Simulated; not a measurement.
# LaBi (Fm-3m): notebook

One crystal, LaBi, is run at these levels: PBEsol; tasks: relaxation of cell and atoms.

Everything below comes from runs of the program. Logs are shortened: lines on timing, memory, paths and dates and some standing lists are left out, and cuts for length are marked.

## Step 1: Starting point

The structure is cubic, space group Fm-3m (No. 225). Conventional cell: a = 6.565 Å, b = 6.565 Å, c = 6.565 Å, α = 90.00°, β = 90.00°, γ = 90.00°. Bi (site symmetry m-3m) has 6 La at 3.28 Å as nearest neighbours. La (site symmetry m-3m) is surrounded by 6 Bi at 3.28 Å.

## Step 2: Relaxation of cell and atoms, PBEsol

The input, input.yaml:

```yaml
crystal:
  lattice:
    - [0.0, 3.2825, 3.2825]
    - [3.2825, 0.0, 3.2825]
    - [3.2825, 3.2825, 0.0]
  atoms:
    - { symbol: Bi, position: [0.5, 0.5, 0.5] }
    - { symbol: La, position: [0.0, 0.0, 0.0] }
kpoints:
  mp_grid: { grid: [7, 7, 7] }
scf:
  occupations: { method: fermi_dirac, width: 0.05 }
hamiltonian:
  xc: pbesol
  pseudopotentials: { kind: all_electron, lapw: { basis_error: 0.001 } }
output:
  forces: true
  stress: true
relax:
  f_tol: 0.01
  max_steps: 60
  cell: {}
```

Potentials or basis: all-electron LAPW, scalar-relativistic.

Run with:

```sh
$ dft run input.yaml --threads 2 --pin off --max-ram 6144MiB --backend cpu --events-out ev --progress --plain --runs-dir out
```

What it wrote:

```text
Warning: RAYON_NUM_THREADS=2 ignored (pool sized by the plan → 2); use --threads N
The last accepted step is kept in <dir> (removed where the run ends without a failure and the disk answers)
LAPW: plane waves up to 6.794 Å⁻¹, error target 1.0e-3 eV per atom; small_component_spin mean_spin; La in spheres of 1.530 Å, 29 of its electrons in bands, Dirac shells []; Bi in spheres of 1.654 Å, 37 of its electrons in bands, Dirac shells [] (how accurate: hamiltonian.pseudopotentials.lapw.basis_error, Limitations)
Engine: dft, x86_64-unknown-linux-gnu
Pseudopotentials: kind: all_electron
Pseudopotential: Bi, LAPW, valence charge 37, lapw/all_electron/scalar/gaussian/Bi, Koelling and Harmon's equation, gaussian nucleus
Pseudopotential: La, LAPW, valence charge 29, lapw/all_electron/scalar/gaussian/La, Koelling and Harmon's equation, gaussian nucleus
Functional definition: PBEsol
  exchange = pbesol_x
  correlation = pbesol_c
Crystal: 2 atoms, lattice volume = 70.737 Å³
Basis set: ecut = 175.86159044547895 eV, 339 PW (Γ), exchange–correlation at level 2
Bands: 40, of which v1, the nominal top of the filled ones, is band 33 counted from 1 (32 counted from 0)
Symmetry: 48 space group operations
Space group: Fm-3m (ITA 225), of the structure as read, at distance tolerance 4.1e-5 Å
k-points: 20 of 343
Non-local potential: Bi, projectors of the file, none
Non-local potential: La, projectors of the file, none
Initial density: superposition of atomic densities (chi_scale 0.1, normalization cell, long waves kept (reshape's long-wave potential 0.00 eV rms))
Initial wavefunctions: plane waves of lowest kinetic energy (no species holds an atomic orbital)
Functional: x = pbesol(κ = 0.804, μ = 0.12345679012345678), c = pbesol(β = 0.046)
iter 1 solved again at ethr=3.22e-4 eV; its pass at ethr=1.00e-1 eV (dr2=2.12e-1 eV) is discarded
SCF iter   1: F=—  HF=-816573.033607 eV  |F-HF|=—  |Δ(HF+E_count)|=         —  Δρ=1.26e-2  dr2=2.12e-1  ethr=3.22e-4  ⟨swp⟩=2.0  Hψ=4908  notcnv=0
preconditioner: auto → none  [insulator: Δε(μ)=0.341 eV  Ē_g=16.088 eV  σ=0.050 eV  W_gap=0.82  n_scr=14 (ndim 8)  ℏωp=21.6 eV  f_vac=0.012  D(μ)=0.30/eV (n_scr^D=0)  ε∞_Penn≈2.8]
SCF iter   2: F=—  HF=-816572.995420 eV  |F-HF|=—  |Δ(HF+E_count)|=   3.82e-2  Δρ=5.18e-3  dr2=2.85e-2  ethr=3.22e-4  ⟨swp⟩=2.0  Hψ=2429  notcnv=0
iter 3 solved again at ethr=2.60e-6 eV; its pass at ethr=4.32e-5 eV (dr2=1.71e-3 eV) is discarded
SCF iter   3: F=—  HF=-816572.995655 eV  |F-HF|=—  |Δ(HF+E_count)|=   2.35e-4  Δρ=1.10e-3  dr2=1.71e-3  ethr=2.60e-6  ⟨swp⟩=2.0  Hψ=4088  notcnv=0
SCF iter   4: F=—  HF=-816572.995652 eV  |F-HF|=—  |Δ(HF+E_count)|=         —  Δρ=2.76e-4  dr2=9.63e-5  ethr=2.59e-6  ⟨swp⟩=2.0  Hψ=2423  notcnv=0
the basis was enlarged: its passes take 106.7 KiB over the memory plan, 2 of 2 planned eigensolver slots
SCF iter   5: F=—  HF=-816572.995570 eV  |F-HF|=—  |Δ(HF+E_count)|=   8.22e-5  Δρ=6.92e-5  dr2=3.88e-6  ethr=1.46e-7  ⟨swp⟩=2.9  Hψ=2467  notcnv=0
SCF iter   6: F=—  HF=-816572.995573 eV  |F-HF|=—  |Δ(HF+E_count)|=   3.17e-6  Δρ=1.72e-5  dr2=1.43e-7  ethr=5.88e-9  ⟨swp⟩=2.5  Hψ=2434  notcnv=0
SCF iter   7: F=-816572.995574 eV  HF=-816572.995574 eV  |F-HF|=2.72e-8  |Δ(HF+E_count)|=   2.74e-7  Δρ=5.54e-6  dr2=1.80e-8  ethr=2.17e-10  ⟨swp⟩=3.0  Hψ=2493  notcnv=0
SCF 1 converged in 7 iterations: F = -816572.995574 eV  dr2 = 1.80e-8
relax step   1: F+E_penalty+E_count = -816572.99557369 eV  Δ(F+E_penalty+E_count) = +0.000e0 eV  max|allowed force component| = 1.249e-30 eV/Å  Δτ_max = 0.0000 Å  P = -0.146 GPa  Ω = 70.737 Å³  (7 SCF iters, accepted)
Crystal: 2 atoms, lattice volume = 70.423 Å³
Basis set: ecut = 176.3830697545723 eV, 339 PW (Γ), exchange–correlation at level 2
Initial density: handed on by an earlier stage of this run
Initial wavefunctions: those handed on with the density
iter 1 solved again at ethr=2.37e-8 eV; its pass at ethr=1.00e-1 eV (dr2=1.56e-5 eV) is discarded
SCF iter   1: F=—  HF=-816572.995644 eV  |F-HF|=—  |Δ(HF+E_count)|=         —  Δρ=1.26e-4  dr2=3.18e-5  ethr=2.37e-8  ⟨swp⟩=4.8  Hψ=4148  notcnv=0
preconditioner: auto → none  [insulator: Δε(μ)=0.241 eV  Ē_g=16.176 eV  σ=0.050 eV  W_gap=0.74  n_scr=14 (ndim 8)  ℏωp=21.7 eV  f_vac=0.055  D(μ)=0.31/eV (n_scr^D=0)  ε∞_Penn≈2.8]
SCF iter   2: F=—  HF=-816572.995633 eV  |F-HF|=—  |Δ(HF+E_count)|=   1.03e-5  Δρ=3.41e-5  dr2=1.99e-6  ethr=2.37e-8  ⟨swp⟩=3.0  Hψ=2476  notcnv=0
SCF iter   3: F=—  HF=-816572.995631 eV  |F-HF|=—  |Δ(HF+E_count)|=   2.43e-6  Δρ=1.34e-5  dr2=2.79e-7  ethr=3.01e-9  ⟨swp⟩=2.9  Hψ=2452  notcnv=0
iter 4 solved again at ethr=2.13e-11 eV; its pass at ethr=4.22e-10 eV (dr2=1.40e-8 eV) is discarded
SCF iter   4: F=-816572.995631 eV  HF=-816572.995631 eV  |F-HF|=5.47e-9  |Δ(HF+E_count)|=   1.49e-8  Δρ=3.73e-6  dr2=1.41e-8  ethr=2.13e-11  ⟨swp⟩=2.0  Hψ=4046  notcnv=0
SCF 2 converged in 4 iterations: F = -816572.995631 eV  dr2 = 1.41e-8
relax step   2: F+E_penalty+E_count = -816572.99563090 eV  Δ(F+E_penalty+E_count) = -5.720e-5 eV  max|allowed force component| = 1.019e-30 eV/Å  Δτ_max = 0.0000 Å  P = +0.089 GPa  Ω = 70.423 Å³  (4 SCF iters, accepted)
Crystal: 2 atoms, lattice volume = 70.541 Å³
Basis set: ecut = 176.18644185344183 eV, 339 PW (Γ), exchange–correlation at level 2
iter 1 solved again at ethr=3.74e-9 eV; its pass at ethr=1.00e-1 eV (dr2=2.47e-6 eV) is discarded
SCF iter   1: F=—  HF=-816572.995665 eV  |F-HF|=—  |Δ(HF+E_count)|=         —  Δρ=4.67e-5  dr2=4.42e-6  ethr=3.74e-9  ⟨swp⟩=4.5  Hψ=4129  notcnv=0
preconditioner: auto → none  [insulator: Δε(μ)=0.246 eV  Ē_g=16.180 eV  σ=0.050 eV  W_gap=0.74  n_scr=14 (ndim 8)  ℏωp=21.7 eV  f_vac=0.055  D(μ)=0.31/eV (n_scr^D=0)  ε∞_Penn≈2.8]
SCF iter   2: F=—  HF=-816572.995664 eV  |F-HF|=—  |Δ(HF+E_count)|=   1.21e-6  Δρ=1.26e-5  dr2=2.87e-7  ethr=3.74e-9  ⟨swp⟩=2.9  Hψ=2468  notcnv=0
SCF iter   3: F=-816572.995663 eV  HF=-816572.995663 eV  |F-HF|=1.09e-8  |Δ(HF+E_count)|=   3.63e-7  Δρ=4.19e-6  dr2=3.02e-8  ethr=4.34e-10  ⟨swp⟩=2.9  Hψ=2451  notcnv=0
SCF 3 converged in 3 iterations: F = -816572.995663 eV  dr2 = 3.02e-8
relax step   3: F+E_penalty+E_count = -816572.99566329 eV  Δ(F+E_penalty+E_count) = -3.239e-5 eV  max|allowed force component| = 7.363e-30 eV/Å  Δτ_max = 0.0000 Å  P = -0.000 GPa  Ω = 70.541 Å³  (3 SCF iters, accepted)
iter 1 solved again at ethr=4.51e-11 eV; its pass at ethr=1.00e-1 eV (dr2=2.98e-8 eV) is discarded
SCF iter   1: F=—  HF=-816572.995663 eV  |F-HF|=—  |Δ(HF+E_count)|=         —  Δρ=4.20e-6  dr2=3.04e-8  ethr=4.51e-11  ⟨swp⟩=6.1  Hψ=4669  notcnv=0
preconditioner: auto → none  [insulator: Δε(μ)=0.246 eV  Ē_g=16.178 eV  σ=0.050 eV  W_gap=0.74  n_scr=14 (ndim 8)  ℏωp=21.7 eV  f_vac=0.055  D(μ)=0.31/eV (n_scr^D=0)  ε∞_Penn≈2.8]
iter 2 solved again at ethr=2.70e-12 eV; its pass at ethr=4.51e-11 eV (dr2=1.78e-9 eV) is discarded
SCF iter   2: F=-816572.995663 eV  HF=-816572.995663 eV  |F-HF|=1.40e-9  |Δ(HF+E_count)|=   3.15e-7  Δρ=1.42e-6  dr2=1.78e-9  ethr=4.47e-12 (applied; sched 2.70e-12)  ⟨swp⟩=2.0  Hψ=4052  notcnv=0
SCF 4 converged in 2 iterations: F = -816572.995663 eV  dr2 = 1.78e-9
relax step   4: F+E_penalty+E_count = -816572.99566339 eV  Δ(F+E_penalty+E_count) = -9.232e-8 eV  max|allowed force component| = 6.705e-30 eV/Å  Δτ_max = 0.0000 Å  P = -0.000 GPa  Ω = 70.541 Å³  stress off target by 4.13e-4 GPa  SCF on the basis re-selected at this cell (its energy is not comparable with the rows above)  (2 SCF iters)
basis re-selected at this cell: Δ(F+E_penalty+E_count) = -9.232e-8 eV, ΔP = -0.000 GPa vs the last step (what re-selecting the basis moved, after the strain that the cell walked since its last selection, with what the two solves' SCF thresholds leave and, on support functions, any second-order correction that the steps lacked; it is no measure of the basis error at this ecutwfc). This SCF's stress stands 4.13e-4 GPa from its target on what of the cell is left free (relax.cell.stress_tol is 5.00e-2 GPa) and its largest allowed force component is 6.71e-30 eV/Å (relax.f_tol is 1.00e-2 eV/Å): within both
SCF converged after 2 iterations
Free energy (F): -816572.995663 eV
Harris-Foulkes:  -816572.995663 eV  (|F-HF|=1.40e-9)
Internal energy: -816572.992991 eV  (E = F + TS)
E sigma→0 (E₀):  -816572.994327 eV
Entropy (-TS):   -0.002673 eV (-1.336 meV/atom)
Fermi energy:    13.522373 eV
--- Per-component energies (eV) ---
  E_band       = -5062.715837
  E_kinetic    = 924503.845485
  E_xc         = -16111.377990
  E_electrostatic = -1724965.460486  (all electrons and nuclei)
  E_smearing   = -0.002673  (= −TS)
  E_closure    = 0.000000  (closes the sum)
  E_atoms      = -816561.274267  (free atoms, spherical and without spin; not in F)
  Σ components = -816572.995663   (vs F -816572.995663, Δ=0.00e0)
  Basis errors (estimates in eV, not in F): energy 4.0e-4 per atom: plane waves 3.7e-4 (2.0e-4 summed), levels above the bands 1.6e-19, relativity 1.4e-8, radial functions 3.2e-5, core shells 3.0e-9; eigenvalues (radial functions only) 4.8e-7; not estimated: angular momenta, meshes, grids; target (lapw.basis_error) 1.0e-3; muffin-tin radii La 1.529 Å, Bi 1.652 Å
--- Forces (eV/Å), atoms counted from 1 ---
  atom   1  Bi    -0.00000000    -0.00000000    -0.00000000
  atom   2  La     0.00000000    -0.00000000    -0.00000000
  max |Σ_I F_I| component: 9.73e-30 eV/Å
--- Stress (GPa, compression-positive) ---
       -0.000413      -0.000000      -0.000000
       -0.000000      -0.000413       0.000000
       -0.000000       0.000000      -0.000413
  P = ⅓ Tr σ = -0.0004 GPa (-0.004 kbar)
--- Relaxed structure (3 steps of the walk, 3 accepted, 1 SCFs on fresh bases) ---
  F+E_penalty+E_count = -816572.99566339 eV   max|allowed force component| = 6.705e-30 eV/Å   (the final SCF, on the basis selected at the relaxed cell)
  cell:  # Å, volume = 70.5411 Å³
    - [-3.48714523501292e-34, 3.279472477820325, 3.279472477820325]
    - [3.279472477820325, 4.681373055222823e-34, 3.279472477820325]
    - [3.279472477820325, 3.279472477820325, -5.732293537007542e-35]
  atoms:
    - { symbol: Bi, position: [0.5000000000000001, 0.5000000000000001, 0.5000000000000001] }
    - { symbol: La, position: [-4.965784716366569e-37, 4.9657847163629855e-37, 3.017669173781517e-36] }
```

Wall time 14 s (2 threads of AMD EPYC 7R43 (Zen 3), shared host); peak memory 0.35 GiB.

Results:

```
Free energy                            : -816572.9957 eV
Relaxed volume                         : 35.27 Å³/atom
Relaxed cell                           : a = 4.638 Å, b = 4.638 Å, c = 4.638 Å, α = 60.00°, β = 60.00°, γ = 60.00°
Space group after relaxing (to 0.05 Å) : Fm-3m (No. 225)
Energy gained by relaxing              : 0.0 meV/atom
Ionic steps                            : 4
Pressure after relaxing                : 0.0 GPa
```

Final structure:
```xyz
2
Lattice="0.0000 3.2795 3.2795 3.2795 0.0000 3.2795 3.2795 3.2795 0.0000" Properties=species:S:1:pos:R:3 pbc="T T T"
Bi    3.2795    3.2795    3.2795
La    0.0000    0.0000    0.0000
```

Caveat: spin-orbit coupling is left out, which moves the levels of the heavy elements.

## Step 3: Relaxation of cell and atoms, PBEsol, target pressure 5 GPa, at which the enthalpy is minimised

input.yaml, as its differences from that of step 2:

```diff
@@ -21,2 +21,2 @@
   max_steps: 60
-  cell: {}
+  cell: { p_target: 5 }
```

Potentials or basis: all-electron LAPW, scalar-relativistic.

Run with:

```sh
$ dft run input.yaml --threads 2 --pin off --max-ram 6144MiB --backend cpu --events-out ev --progress --plain --runs-dir out
```

Run time: 17 s. Hardware: 2 threads of AMD EPYC 7R43 (Zen 3), shared host; peak memory 0.35 GiB.

It converged, with:

```yaml
Free_energy: -816572.9182 eV
Relaxed_volume: 32.59 Å³/atom
Relaxed_cell: a = 4.517 Å, b = 4.517 Å, c = 4.517 Å, α = 60.00°, β = 60.00°, γ = 60.00°
Space_group_after_relaxing_to_0.05_Å: Fm-3m (No. 225)
Energy_change_on_relaxing_the_enthalpy_is_what_falls: +38.7 meV/atom
Ionic_steps: 5
Pressure_after_relaxing: 5.0 GPa
```

The path:
| step | energy change (eV) | largest force (eV/Å) | volume (Å³) |
| --- | --- | --- | --- |
| 1 | 0.0000 | 0.0000 | 70.74 |
| 2 | 0.2811 | 0.0000 | 60.89 |
| 3 | 0.0638 | 0.0000 | 65.64 |
| 4 | 0.0773 | 0.0000 | 65.18 |
| 5 | 0.0773 | 0.0000 | 65.18 |

Final structure:
```
CELL_PARAMETERS angstrom
0.00000 3.19412 3.19412
3.19412 0.00000 3.19412
3.19412 3.19412 0.00000
ATOMIC_POSITIONS crystal
Bi 0.50000 0.50000 0.50000
La 0.00000 0.00000 0.00000
```

Caveat: spin-orbit coupling is left out, which moves the levels of the heavy elements.
